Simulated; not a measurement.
# LaSb (Fm-3m): notebook, part 2 of 2

Earlier steps stand in the parts before.

### 3 Relaxation of cell and atoms, r2SCAN+U

The input, input.yaml:

```yaml
crystal:
  lattice:
    - [0.0, 3.245, 3.245]
    - [3.245, 0.0, 3.245]
    - [3.245, 3.245, 0.0]
  atoms:
    - { symbol: La, position: [0.0, 0.0, 0.0] }
    - { symbol: Sb, position: [0.5, 0.5, 0.5] }
hamiltonian:
  xc: r2scan
  pseudopotentials: { kind: paw }
  hubbard: { sites: [{ species: La, l: f, u_eff: 1.0 }] }
kpoints:
  mp_grid: { grid: [7, 7, 7] }
scf:
  occupations: { method: fermi_dirac, width: 0.05 }
output:
  forces: true
  stress: true
  eigenvalues: true
relax:
  f_tol: 0.01
  max_steps: 40
  cell: { stress_tol: 0.05 }
```

Potentials or basis: built-in PAW.

Command:

```console
dft run input.yaml --threads 2 --pin off --max-ram 5632MiB --backend cpu --events-out ev --progress --plain --runs-dir out
```

Log:

```text
Warning: RAYON_NUM_THREADS=2 ignored (pool sized by the plan → 2); use --threads N
La: projections on atomic orbitals take those of the free atom [Kr 4d10] 4f0 5s2 5p6 5d1 6s2, of charge +0.00 (hamiltonian.pseudopotentials.projection_atoms); the dataset's partial waves leave at most 1.9e-5 of an orbital's norm unspanned inside its sphere
Sb: projections on atomic orbitals take those of the free atom [Kr] 4d10 5s2 5p3, of charge +0.00 (hamiltonian.pseudopotentials.projection_atoms); the dataset's partial waves leave at most 3.6e-6 of an orbital's norm unspanned inside its sphere
Engine: dft, aarch64-unknown-linux-gnu
Pseudopotentials: kind: paw
Pseudopotential: La, paw, valence charge 11, recommended cutoff 500 eV (meta_gga), La.paw
Pseudopotential: Sb, paw, valence charge 15, recommended cutoff 500 eV (meta_gga), Sb.paw
Functional definition: r2SCAN
  parameter k0 = 0.174
  parameter k1 = 0.065
  parameter a1 = 4.9479
  exchange = r2scan_x(k0 = k0, k1 = k1, a1 = a1)
  correlation = r2scan_c
Crystal: 2 atoms, lattice volume = 68.340 Å³
Basis set: ecut = 500 eV, 1807 PW (Γ), exchange–correlation on 144×144×144 points (64 copies of the dense FFT grid, shifted against one another)
Bands: 17, of which v1, the nominal top of the filled ones, is band 13 counted from 1 (12 counted from 0)
Symmetry: 48 space group operations
Space group: Fm-3m (ITA 225), of the structure as read, at distance tolerance 4.1e-5 Å
k-points: 20 of 343
Non-local potential: La, projectors of the file, l = 0: 3, l = 1: 2, l = 2: 2, l = 3: 3
Non-local potential: Sb, projectors of the file, l = 0: 2, l = 1: 2, l = 2: 2, l = 3: 2
PAW form: soft (Blöchl's): semilocal exchange-correlation on the pseudo side does not see the compensation charge
PAW frozen core: La, regenerated for the run's functional (the file was generated under x = pbe(κ = 0.804, μ = 0.2195149727645171), c = pbe(β = 0.06672455060314922))
PAW frozen core: Sb, regenerated for the run's functional (the file was generated under x = pbe(κ = 0.804, μ = 0.2195149727645171), c = pbe(β = 0.06672455060314922))
PAW one-centre angular grid: La, 974 points (default); XC on 160 Gauss nodes
PAW one-centre angular grid: Sb, 590 points (default); XC on 160 Gauss nodes
Initial density: superposition of atomic densities (chi_scale 0.1, normalization cell, long waves kept (reshape's long-wave potential 0.00 eV rms))
Initial wavefunctions: pseudopotential atomic-orbital guess
Functional: x = r2scan, c = r2scan; τ floored in thin density (d = 2e-4 eV/Å³)
iter 1 solved again at ethr=2.40e-3 eV; its pass at ethr=3.10e-3 eV (dr2=6.25e-1 eV) is discarded
SCF iter   1: F=—  HF=-12766.739031 eV  |F-HF|=—  |Δ(HF+E_count)|=         —  Δρ=2.82e-2  dr2=6.37e-1  dr2_τ=6.58e-3  ethr=2.40e-3  ⟨swp⟩=1.0  Hψ=2036  notcnv=0
preconditioner: auto → Kerker (q_TF=auto, 2.322 Å⁻¹)  [metal: Δε(μ)=0.066 eV  Ē_g=5.491 eV  σ=0.050 eV  W_gap=0.32  n_scr=14 (ndim 8)  ℏωp=12.7 eV  f_vac=0.000  D(μ)=0.52/eV (n_scr^D=0)]
SCF iter   2: F=—  HF=-12766.734939 eV  |F-HF|=—  |Δ(HF+E_count)|=   4.09e-3  Δρ=1.60e-2  dr2=1.60e-1  dr2_τ=2.66e-3  ethr=2.40e-3  ⟨swp⟩=2.6  Hψ=649  notcnv=0
preconditioner: auto → none  [insulator: Δε(μ)=0.306 eV  Ē_g=5.665 eV  σ=0.050 eV  W_gap=0.77  n_scr=14 (ndim 8)  ℏωp=12.7 eV  f_vac=0.000  D(μ)=0.29/eV (n_scr^D=0)  ε∞_Penn≈6.0]
SCF iter   3: F=—  HF=-12766.781909 eV  |F-HF|=—  |Δ(HF+E_count)|=   4.70e-2  Δρ=3.42e-3  dr2=8.68e-3  dr2_τ=1.94e-4  ethr=6.16e-4  ⟨swp⟩=2.7  Hψ=684  notcnv=0
SCF iter   4: F=—  HF=-12766.785232 eV  |F-HF|=—  |Δ(HF+E_count)|=   3.32e-3  Δρ=5.69e-4  dr2=4.94e-4  dr2_τ=2.67e-5  ethr=3.34e-5  ⟨swp⟩=2.4  Hψ=705  notcnv=0
SCF iter   5: F=—  HF=-12766.785080 eV  |F-HF|=—  |Δ(HF+E_count)|=   1.51e-4  Δρ=1.50e-4  dr2=9.09e-6  dr2_τ=2.81e-7  ethr=1.90e-6  ⟨swp⟩=2.0  Hψ=608  notcnv=0
SCF iter   6: F=—  HF=-12766.785098 eV  |F-HF|=—  |Δ(HF+E_count)|=   1.77e-5  Δρ=3.93e-5  dr2=5.88e-7  dr2_τ=4.83e-8  ethr=3.49e-8  ⟨swp⟩=2.0  Hψ=618  notcnv=0
SCF iter   7: F=-12766.785098 eV  HF=-12766.785098 eV  |F-HF|=1.99e-8  |Δ(HF+E_count)|=   3.28e-7  Δρ=1.02e-5  dr2=4.82e-8  dr2_τ=1.33e-9  ethr=3.85e-10  ⟨swp⟩=7.3  Hψ=1970  notcnv=0
SCF 1 converged in 7 iterations: F = -12766.785098 eV  dr2 = 4.82e-8
relax step   1: F+E_penalty+E_count = -12766.78509819 eV  Δ(F+E_penalty+E_count) = +0.000e0 eV  max|allowed force component| = 2.192e-29 eV/Å  Δτ_max = 0.0000 Å  P = +2.052 GPa  Ω = 68.340 Å³  (7 SCF iters, dr2 threshold 1.00e-7 eV, accepted)
[... 36 lines left out ...]
preconditioner: auto → none  [insulator: Δε(μ)=0.198 eV  Ē_g=5.630 eV  σ=0.050 eV  W_gap=0.52  n_scr=14 (ndim 8)  ℏωp=12.5 eV  f_vac=0.000  D(μ)=0.22/eV (n_scr^D=0)  ε∞_Penn≈5.9]
SCF iter   2: F=—  HF=-12766.800103 eV  |F-HF|=—  |Δ(HF+E_count)|=   5.48e-7  Δρ=1.62e-5  dr2=2.61e-8  dr2_τ=3.07e-8  ethr=3.68e-10  ⟨swp⟩=3.2  Hψ=855  notcnv=0
SCF iter   3: F=—  HF=-12766.800103 eV  |F-HF|=—  |Δ(HF+E_count)|=   1.28e-7  Δρ=4.93e-6  dr2=1.48e-8  dr2_τ=2.38e-9  ethr=1.01e-10  ⟨swp⟩=2.0  Hψ=601  notcnv=0
SCF iter   4: F=—  HF=-12766.800103 eV  |F-HF|=—  |Δ(HF+E_count)|=   5.25e-9  Δρ=4.44e-7  dr2=2.15e-10  dr2_τ=2.94e-11  ethr=5.68e-11  ⟨swp⟩=2.0  Hψ=477  notcnv=0
SCF iter   5: F=-12766.800103 eV  HF=-12766.800103 eV  |F-HF|=2.55e-11  |Δ(HF+E_count)|=  1.35e-10  Δρ=1.77e-7  dr2=1.69e-11  dr2_τ=2.35e-12  ethr=1.00e-12  ⟨swp⟩=5.5  Hψ=2117  notcnv=0
SCF 5 converged in 5 iterations: F = -12766.800103 eV  dr2 = 1.69e-11
relax step   5: F+E_penalty+E_count = -12766.80010299 eV  Δ(F+E_penalty+E_count) = -3.279e-4 eV  max|allowed force component| = 9.716e-29 eV/Å  Δτ_max = 0.0000 Å  P = +0.005 GPa  Ω = 70.742 Å³  stress off target by 5.07e-3 GPa  SCF on the basis re-selected at this cell (its energy is not comparable with the rows above)  (5 SCF iters)
basis re-selected at this cell: Δ(F+E_penalty+E_count) = -3.279e-4 eV, ΔP = +0.002 GPa vs the last step (what re-selecting the basis moved, of the pressure what is left beyond the Pulay correction that the steps carried, after the strain that the cell walked since its last selection, with what the two solves' SCF thresholds leave and, on support functions, any second-order correction that the steps lacked; it is no measure of the basis error at this ecutwfc). This SCF's stress stands 5.07e-3 GPa from its target on what of the cell is left free (relax.cell.stress_tol is 5.00e-2 GPa) and its largest allowed force component is 9.72e-29 eV/Å (relax.f_tol is 1.00e-2 eV/Å): within both
SCF converged after 5 iterations
Free energy (F): -12766.800103 eV
Harris-Foulkes:  -12766.800103 eV  (|F-HF|=2.55e-11)
Internal energy: -12766.798353 eV  (E = F + TS)
E sigma→0 (E₀):  -12766.799228 eV
Entropy (-TS):   -0.001750 eV (-0.875 meV/atom)
Fermi energy:    9.257607 eV
--- Per-component energies (eV) ---
  E_band       = -239.654368
  E_kinetic    = 397.681762
  E_local      = -2101.581163  (includes V_loc(G=0)·N_el)
  E_nonlocal   = 457.491798
  E_hartree    = 913.625329
  E_xc         = -259.684343
  E_vxc        = -262.923602  (∫ρ·V_xc dr)
  E_hubbard    = 0.061686  (on-site DFT+U / exact-exchange correction)
  E_vhub       = 0.060935  (the Hubbard potential's part of the band-sum identity)
  E_paw        = -10040.872875  (= ΣΔE_a)
  E_vpaw       = -572.473443  (= ΣTr[D̂ρ^β])
  E_aug_tail   = -0.000001  (compensation charges beyond the density's cutoff)
  E_vtau       = 14.838686  (kinetic-family band-sum trace: ∫τ·v_τ [+ j·A + Jᵃ·Aᵃ] dr)
  E_ewald      = -2134.095095
  E_core_change = 0.574549  (= ΣΔE_core)
  E_smearing   = -0.001750  (= −TS)
  E_closure    = -0.000000  (closes the sum)
  Σ components = -12766.800103   (vs F -12766.800103, Δ=0.00e0)
--- Forces (eV/Å), atoms counted from 1 ---
  atom   1  La     0.00000000    -0.00000000     0.00000000
  atom   2  Sb    -0.00000000     0.00000000    -0.00000000
  max |Σ_I F_I| component: 1.76e-28 eV/Å
--- Stress (GPa, compression-positive) ---
        0.005067      -0.000000      -0.000000
       -0.000000       0.005067      -0.000000
       -0.000000      -0.000000       0.005067
  P = ⅓ Tr σ = 0.0051 GPa (0.051 kbar)
--- Band table (eV; the first three rows and the last of 20) ---
  k-point 0: bands = ["-24.6443", "-19.0700", "-19.0700", "-19.0411", "-19.0411", "-19.0411", "-7.8062", "-7.8062", "-7.8062", "-0.0104", "9.4474", "9.4474", "9.4474", "10.6921", "10.6921", "10.6921", "11.2595"]
  k-point 1: bands = ["-24.6413", "-19.0704", "-19.0704", "-19.0410", "-19.0408", "-19.0408", "-7.8658", "-7.8067", "-7.8067", "0.1959", "8.4683", "8.7996", "8.7996", "10.8759", "10.9424", "10.9424", "11.7332"]
  k-point 2: bands = ["-24.6343", "-19.0712", "-19.0712", "-19.0407", "-19.0401", "-19.0401", "-7.9941", "-7.8077", "-7.8077", "0.7028", "7.0469", "7.9886", "7.9886", "11.1382", "11.4808", "11.4808", "11.9947"]
  k-point 19: bands = ["-24.6255", "-19.0706", "-19.0650", "-19.0404", "-19.0396", "-19.0382", "-7.9674", "-7.9646", "-7.8751", "0.8603", "7.2072", "7.6873", "7.8629", "11.0988", "11.6042", "11.9709", "11.9917"]
Occupation matrices written to <dir>
--- Relaxed structure (4 steps of the walk, 4 accepted, 1 SCFs on fresh bases) ---
  F+E_penalty+E_count = -12766.80010299 eV   max|allowed force component| = 9.716e-29 eV/Å   (the final SCF, on the basis selected at the relaxed cell)
  cell:  # Å, volume = 70.7417 Å³
    - [-1.2483661480594193e-33, 3.2825783680202005, 3.2825783680202005]
    - [3.2825783680202005, -1.757903351348978e-33, 3.2825783680202005]
    - [3.2825783680202005, 3.2825783680202005, 1.019074406579118e-33]
  atoms:
    - { symbol: La, position: [2.4729454859762732e-36, -1.483767291530997e-35, -2.0579620076532383e-46] }
    - { symbol: Sb, position: [0.5000000000000001, 0.5000000000000001, 0.5000000000000001] }
```

occupation_matrices:

```text
# The occupation matrices of the corrected shells as a run of the program 0.0.0 ended. An entry of
[... 24 lines left out ...]
      - [-1.6940658945086007e-20, -6.776263578034403e-20, 0.009174681322100484, 1.3552527156068805e-20, 0.0, 7.453889935837843e-20, 0.004263396434541492]
      - [-4.336808689942018e-19, 8.470329472543003e-22, 2.0328790734103208e-20, 0.00587226864424863, 1.3891340334970526e-19, 3.0704944337968387e-21, 0.0]
      - [-1.3552527156068805e-20, 1.1858461261560205e-20, 0.0, 1.5924219408380846e-19, 0.0007832648291867205, -2.0328790734103208e-20, -6.776263578034403e-21]
      - [-6.776263578034403e-21, -0.004263396434541493, 1.0842021724855044e-19, -3.705769144237564e-21, -3.3881317890172014e-20, 0.01137628977400173, -6.098637220230962e-20]
      - [1.0164395367051604e-20, 7.115076756936123e-20, 0.004263396434541492, 8.893845946170154e-21, 3.3881317890172014e-21, -8.809142651444724e-20, 0.01137628977400173]
```

Run time: 17 s. Hardware: 2 threads of Arm Neoverse V1, shared host; peak memory 0.6 GiB.

What came out:

* Free energy: -12766.8001 eV
* Relaxed volume: 35.37 Å³/atom
* Relaxed cell: a = 4.642 Å, b = 4.642 Å, c = 4.642 Å, α = 60.00°, β = 60.00°, γ = 60.00°
* Space group after relaxing (to 0.05 Å): Fm-3m (No. 225)
* Energy gained by relaxing: 7.5 meV/atom
* Ionic steps: 5
* Pressure after relaxing: 0.0 GPa
* Band gap on the k mesh: none (metal or under the smearing width)

The path:
```tsv
step	energy change (eV)	largest force (eV/Å)	volume (Å³)
1	0.0000	0.0000	68.34
2	-0.0061	0.0000	72.64
3	-0.0146	0.0000	70.84
4	-0.0147	0.0000	70.74
5	-0.0150	0.0000	70.74
```

Final structure:
```cif
data_structure
_symmetry_space_group_name_H-M 'P 1'
_symmetry_Int_Tables_number 1
_cell_length_a 4.6423
_cell_length_b 4.6423
_cell_length_c 4.6423
_cell_angle_alpha 60.000
_cell_angle_beta 60.000
_cell_angle_gamma 60.000
_cell_volume 70.74
loop_
_atom_site_label
_atom_site_type_symbol
_atom_site_fract_x
_atom_site_fract_y
_atom_site_fract_z
_atom_site_occupancy
La1 La 0.00000 0.00000 0.00000 1
Sb1 Sb 0.50000 0.50000 0.50000 1
```

Eigenvalues of the final occupation matrices:
| site | spin | trace | eigenvalues |
| --- | --- | --- | --- |
| site 1 | 1 | 0.06 | 0.00 0.01 0.01 0.01 0.01 0.01 0.01 |

Caveat: the magnetic or orbital state may not be the lowest; the plane-wave basis is chosen anew once the cell has moved, so the energies of steps on either side of that aren't comparable; U without spin polarisation on a metal has little footing; the PAW data sets come from PBE, with cores solved anew for the run's functional, which leaves a small shift of forces and pressure; the U is typed as a test and isn't derived for this compound.

### 4 Relaxation of cell and atoms, r2SCAN+U

Changes to input.yaml since step 3:

```diff
@@ -11,3 +11,3 @@
   pseudopotentials: { kind: paw }
-  hubbard: { sites: [{ species: La, l: f, u_eff: 1.0 }] }
+  hubbard: { sites: [{ species: La, l: f, u_eff: 2.0 }] }
 kpoints:
@@ -20,2 +20,6 @@
   eigenvalues: true
+  write_density: true
+  write_potential: true
+  elf: true
+  volumetric_format: npy
 relax:
```

Command:

```console
dft run input.yaml --threads 2 --pin off --max-ram 5632MiB --backend cpu --events-out ev --progress --plain --runs-dir out
```

Wall time 18 s (2 threads of Arm Neoverse V1, shared host); peak memory 0.6 GiB.

It converged, with:

* Free energy: -12766.7440 eV
* Relaxed volume: 35.41 Å³/atom
* Relaxed cell: a = 4.644 Å, b = 4.644 Å, c = 4.644 Å, α = 60.00°, β = 60.00°, γ = 60.00°
* Space group after relaxing (to 0.05 Å): Fm-3m (No. 225)
* Energy gained by relaxing: 8.0 meV/atom
* Ionic steps: 5
* Pressure after relaxing: 0.0 GPa
* Band gap on the k mesh: none (metal or under the smearing width)

Step by step:
```tsv
step	energy change (eV)	largest force (eV/Å)	volume (Å³)
1	0.0000	0.0000	68.34
2	-0.0066	0.0000	72.79
3	-0.0157	0.0000	70.93
4	-0.0157	0.0000	70.83
5	-0.0161	0.0000	70.83
```

Final structure:
```yaml
crystal:
  lattice:
    - [0.00000, 3.28393, 3.28393]
    - [3.28393, 0.00000, 3.28393]
    - [3.28393, 3.28393, 0.00000]
  atoms:
    - { symbol: La, position: [0.00000, 0.00000, 0.00000] }
    - { symbol: Sb, position: [0.50000, 0.50000, 0.50000] }
```

Levels at points of the mesh, in eV from the Fermi level:
```tsv
k point	band 11	band 12	band 13	band 14	band 15	band 16
(0.00, 0.00, 0.00)	0.26	0.26	0.26	1.41	1.41	1.41
```

Eigenvalues of the final occupation matrices:
```tsv
site	spin	trace	eigenvalues
site 1	1	0.05	0.00 0.00 0.00 0.00 0.01 0.01 0.01
```

Caveat: the magnetic or orbital state may not be the lowest; the plane-wave basis is chosen anew once the cell has moved, so the energies of steps on either side of that aren't comparable; U without spin polarisation on a metal has little footing; the PAW data sets come from PBE, with cores solved anew for the run's functional, which leaves a small shift of forces and pressure; the U is typed as a test and isn't derived for this compound.

### 5 Relaxation of cell and atoms, r2SCAN+U

Changes to input.yaml since step 4:

```diff
@@ -11,3 +11,3 @@
   pseudopotentials: { kind: paw }
-  hubbard: { sites: [{ species: La, l: f, u_eff: 2.0 }] }
+  hubbard: { sites: [{ species: La, l: f, u_eff: 3.0 }] }
 kpoints:
@@ -20,6 +20,2 @@
   eigenvalues: true
-  write_density: true
-  write_potential: true
-  elf: true
-  volumetric_format: npy
 relax:
```

Command:

```console
dft run input.yaml --threads 2 --pin off --max-ram 5632MiB --backend cpu --events-out ev --progress --plain --runs-dir out
```

Run time: 17 s. Hardware: 2 threads of Arm Neoverse V1, shared host; peak memory 0.6 GiB.

The run converged. Its results:

```
Free energy                            : -12766.6976 eV
Relaxed volume                         : 35.47 Å³/atom
Relaxed cell                           : a = 4.646 Å, b = 4.646 Å, c = 4.646 Å, α = 60.00°, β = 60.00°, γ = 60.00°
Space group after relaxing (to 0.05 Å) : Fm-3m (No. 225)
Energy gained by relaxing              : 8.6 meV/atom
Ionic steps                            : 5
Pressure after relaxing                : 0.0 GPa
Band gap on the k mesh                 : none (metal or under the smearing width)
```

Step by step:
| step | energy change (eV) | largest force (eV/Å) | volume (Å³) |
| --- | --- | --- | --- |
| 1 | 0.0000 | 0.0000 | 68.34 |
| 2 | -0.0072 | 0.0000 | 72.96 |
| 3 | -0.0169 | 0.0000 | 71.04 |
| 4 | -0.0170 | 0.0000 | 70.93 |
| 5 | -0.0173 | 0.0000 | 70.93 |

Final structure:
```
CELL_PARAMETERS angstrom
0.00000 3.28556 3.28556
3.28556 0.00000 3.28556
3.28556 3.28556 0.00000
ATOMIC_POSITIONS crystal
La 0.00000 0.00000 0.00000
Sb 0.50000 0.50000 0.50000
```

Levels at points of the mesh, in eV from the Fermi level:
```csv
k point,band 10,band 11,band 12,band 13,band 14,band 15,band 16,band 17
"(0.00, 0.00, 0.00)",-9.28,0.32,0.32,0.32,1.39,1.39,1.39,1.95
```

Eigenvalues of the final occupation matrices:
```csv
site,spin,trace,eigenvalues
site 1,1,0.04,0.00 0.00 0.00 0.00 0.01 0.01 0.01
```

Caveat: the magnetic or orbital state may not be the lowest; the plane-wave basis is chosen anew once the cell has moved, so the energies of steps on either side of that aren't comparable; U without spin polarisation on a metal has little footing; the PAW data sets come from PBE, with cores solved anew for the run's functional, which leaves a small shift of forces and pressure; the U is typed as a test and isn't derived for this compound.

### 6 Relaxation of cell and atoms, r2SCAN+U

Changes to input.yaml since step 5:

```diff
@@ -11,3 +11,3 @@
   pseudopotentials: { kind: paw }
-  hubbard: { sites: [{ species: La, l: f, u_eff: 3.0 }] }
+  hubbard: { sites: [{ species: La, l: f, u_eff: 4.0 }] }
 kpoints:
```

Potentials or basis: built-in PAW.

Command:

```console
dft run input.yaml --threads 2 --pin off --max-ram 5632MiB --backend cpu --events-out ev --progress --plain --runs-dir out
```

Wall time 17 s (2 threads of Arm Neoverse V1, shared host); peak memory 0.6 GiB.

It converged, with:

```yaml
Free_energy: -12766.6589 eV
Relaxed_volume: 35.52 Å³/atom
Relaxed_cell: a = 4.649 Å, b = 4.649 Å, c = 4.649 Å, α = 60.00°, β = 60.00°, γ = 60.00°
Space_group_after_relaxing_to_0.05_Å: Fm-3m (No. 225)
Energy_gained_by_relaxing: 9.3 meV/atom
Ionic_steps: 5
Pressure_after_relaxing: 0.0 GPa
Band_gap_on_the_k_mesh: none (metal or under the smearing width)
```

The path:
```csv
step,energy change (eV),largest force (eV/Å),volume (Å³)
1,0.0000,0.0000,68.34
2,-0.0078,0.0000,73.15
3,-0.0183,0.0000,71.15
4,-0.0183,0.0000,71.04
5,-0.0186,0.0000,71.04
```

Final structure:
```yaml
crystal:
  lattice:
    - [0.00000, 3.28713, 3.28713]
    - [3.28713, 0.00000, 3.28713]
    - [3.28713, 3.28713, 0.00000]
  atoms:
    - { symbol: La, position: [0.00000, 0.00000, 0.00000] }
    - { symbol: Sb, position: [0.50000, 0.50000, 0.50000] }
```

Levels at points of the mesh, in eV from the Fermi level:
| k point | band 11 | band 12 | band 13 | band 14 | band 15 | band 16 |
| --- | --- | --- | --- | --- | --- | --- |
| (0.00, 0.00, 0.00) | 0.37 | 0.37 | 0.37 | 1.37 | 1.37 | 1.37 |

Eigenvalues of the final occupation matrices:
```csv
site,spin,trace,eigenvalues
site 1,1,0.04,0.00 0.00 0.00 0.00 0.01 0.01 0.01
```

Caveat: the magnetic or orbital state may not be the lowest; the plane-wave basis is chosen anew once the cell has moved, so the energies of steps on either side of that aren't comparable; U without spin polarisation on a metal has little footing; the PAW data sets come from PBE, with cores solved anew for the run's functional, which leaves a small shift of forces and pressure; the U is typed as a test and isn't derived for this compound. Zero-point motion and thermal expansion aren't in these numbers.

### 7 Summary

| level | U | hubbard projectors | double counting | gap on the mesh (eV) | pressure (GPa) | relaxed volume (Å³/atom) |
| --- | --- | --- | --- | --- | --- | --- |
| r2SCAN | - | - | - | none | 0.0 | 35.34 |
| r2SCAN+U | La f U = 1 eV | ortho-atomic (the default) | fll (the default) | none | 0.0 | 35.37 |
| r2SCAN+U | La f U = 2 eV | ortho-atomic (the default) | fll (the default) | none | 0.0 | 35.41 |
| r2SCAN+U | La f U = 3 eV | ortho-atomic (the default) | fll (the default) | none | 0.0 | 35.47 |
| r2SCAN+U | La f U = 4 eV | ortho-atomic (the default) | fll (the default) | none | 0.0 | 35.52 |

Alike in all rows: task relaxation of cell and atoms; potentials or basis built-in PAW; no spin polarisation; cell relaxed; k mesh 7 × 7 × 7; cutoff (eV) 500; smearing fermi-dirac 0.05 eV.

Caveats: the magnetic or orbital state may not be the lowest; the plane-wave basis is chosen anew once the cell has moved, so the energies of steps on either side of that aren't comparable; the PAW data sets come from PBE, with cores solved anew for the run's functional, which leaves a small shift of forces and pressure; U without spin polarisation on a metal has little footing (some runs); the U is typed as a test and isn't derived for this compound (some runs).

Absolute energies hang on the potentials; compare differences alone.
